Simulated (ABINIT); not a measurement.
# Cu3Pd: equation of state with LDA

Cu3Pd:

```xyz
4
Lattice="3.6900 0.0000 0.0000 0.0000 3.6900 0.0000 0.0000 0.0000 3.6900" Properties=species:S:1:pos:R:3 pbc="T T T"
Pd    0.0000    0.0000    0.0000
Cu    1.8450    1.8450    0.0000
Cu    1.8450    0.0000    1.8450
Cu    0.0000    1.8450    1.8450
```

```yaml
Program: ABINIT 10.8.3 (patched build)
Task: equation of state
Functional: LDA
Potentials_or_basis: JTH PAW LDA v2.0
Cutoff: 707 eV
k_mesh: 7 × 7 × 7
Occupations: fermi-dirac, width 0.05 eV
Spin: no spin polarisation
```

The equilibrium volume is 11.79 Å³/atom (rough: see the caveat) and the bulk modulus is 198 GPa (rough).

Energy against volume, from the lowest point:
```csv
volume (Å³/atom),energy (meV/atom)
11.807,0.00
12.058,3.46
12.310,12.81
12.561,27.23
12.812,46.04
13.063,68.27
13.315,94.51
```

Wall time 13 min on 1 thread of Arm Neoverse V2, on a shared host, peak memory 0.19 GiB.

Caveat: pressures at fixed basis lie under the slope of the energies; the minimum lies near or beyond the end of the volumes run.
